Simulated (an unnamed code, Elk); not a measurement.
## Co: computed DOS

```
Co
1.0
     0.00000    1.75666    1.75666
     1.75666    0.00000    1.75666
     1.75666    1.75666    0.00000
Co
1
Direct
  0.00000 0.00000 0.00000
```

The cell is the one relaxed in the Materials Project (mp-102), not relaxed further here; entries there can be hypothetical.

Runs of this kind can end on a higher state of the open shell or of the magnetic order, so this needn't be the ground state of the method.

The calculation used DFT, PBE, all-electron APW+lo, Dirac cores, scalar-relativistic bands in Elk 11.2.3 with local patches.

Numerical set-up: a Γ-centred 16×16×16 k mesh, Fermi–Dirac smearing of 0.0544 eV, R·Kmax = 8 on the mean sphere radius, lmax = 10, spin-polarised from start moments Co up, ending with a cell moment of 1.61 μB; the unnamed code's LAPW agrees with Elk's plain run of this crystal in finding no gap and within 0.2 μB a magnetic atom in the moment (where the two part, Elk's levels and gaps are left out).

States per eV and cell, averaged over 0.4 eV, from -9.0 to 5.9 eV, with energies (bin centres) from the Fermi level; empty bins are left out. The partial columns, the largest 3 alone, are parts inside the muffin-tin spheres by angular momentum, or the part between the spheres (interstitial), summed over atoms of an element and both spins.

| E (eV) | spin-up | spin-down | Co d | interstitial | Co p |
| --- | --- | --- | --- | --- | --- |
| -8.9 | 0.01 | 0.01 | 0.00 | 0.01 | 0.00 |
| -8.5 | 0.03 | 0.02 | 0.00 | 0.02 | 0.00 |
| -8.1 | 0.03 | 0.03 | 0.00 | 0.03 | 0.00 |
| -7.7 | 0.04 | 0.04 | 0.00 | 0.04 | 0.00 |
| -7.4 | 0.05 | 0.05 | 0.00 | 0.05 | 0.01 |
| -7.0 | 0.06 | 0.06 | 0.00 | 0.06 | 0.01 |
| -6.6 | 0.08 | 0.07 | 0.01 | 0.07 | 0.01 |
| -6.2 | 0.10 | 0.08 | 0.02 | 0.08 | 0.02 |
| -5.8 | 0.13 | 0.09 | 0.04 | 0.10 | 0.02 |
| -5.4 | 0.27 | 0.11 | 0.13 | 0.14 | 0.03 |
| -5.0 | 0.53 | 0.13 | 0.33 | 0.20 | 0.04 |
| -4.7 | 0.73 | 0.19 | 0.55 | 0.23 | 0.05 |
| -4.3 | 0.87 | 0.32 | 0.81 | 0.26 | 0.05 |
| -3.9 | 0.83 | 0.44 | 0.90 | 0.25 | 0.06 |
| -3.5 | 0.83 | 0.52 | 1.01 | 0.24 | 0.06 |
| -3.1 | 1.10 | 0.70 | 1.43 | 0.28 | 0.07 |
| -2.7 | 1.40 | 0.70 | 1.73 | 0.27 | 0.08 |
| -2.3 | 1.27 | 0.72 | 1.67 | 0.23 | 0.08 |
| -2.0 | 1.18 | 0.87 | 1.73 | 0.22 | 0.08 |
| -1.6 | 1.17 | 1.00 | 1.88 | 0.20 | 0.08 |
| -1.2 | 1.12 | 1.07 | 1.96 | 0.16 | 0.06 |
| -0.8 | 1.30 | 1.04 | 2.17 | 0.12 | 0.04 |
| -0.4 | 0.54 | 0.77 | 1.20 | 0.08 | 0.03 |
| 0.0 | 0.16 | 0.98 | 1.01 | 0.08 | 0.03 |
| 0.4 | 0.15 | 1.02 | 1.05 | 0.07 | 0.03 |
| 0.7 | 0.14 | 1.22 | 1.25 | 0.06 | 0.03 |
| 1.1 | 0.14 | 1.25 | 1.28 | 0.06 | 0.03 |
| 1.5 | 0.13 | 0.36 | 0.39 | 0.05 | 0.04 |
| 1.9 | 0.13 | 0.20 | 0.21 | 0.06 | 0.04 |
| 2.3 | 0.13 | 0.18 | 0.18 | 0.06 | 0.05 |
| 2.7 | 0.13 | 0.17 | 0.16 | 0.07 | 0.06 |
| 3.1 | 0.12 | 0.16 | 0.14 | 0.07 | 0.06 |
| 3.4 | 0.11 | 0.15 | 0.12 | 0.07 | 0.06 |
| 3.8 | 0.10 | 0.14 | 0.10 | 0.07 | 0.06 |
| 4.2 | 0.10 | 0.13 | 0.09 | 0.07 | 0.06 |
| 4.6 | 0.09 | 0.12 | 0.08 | 0.06 | 0.05 |
| 5.0 | 0.08 | 0.11 | 0.07 | 0.06 | 0.05 |
| 5.4 | 0.07 | 0.10 | 0.06 | 0.05 | 0.05 |
| 5.8 | 0.05 | 0.08 | 0.05 | 0.04 | 0.04 |

(1) Which of the resolved shells contributes most within 0.3 eV of the Fermi level?

(2) Where is the centre of the filled Co d states between -15 eV and the top of the filled states?

Answers

(1) Co d, with 90 % of all states there; Co p follows with 2 %.

(2) -2.21 eV from the Fermi level.

Wall-clock: unnamed code, 32 s on one thread of Arm Neoverse V2; time covers all that its run computed. The hosts were shared, so the times are rough. The unnamed code was a development build.
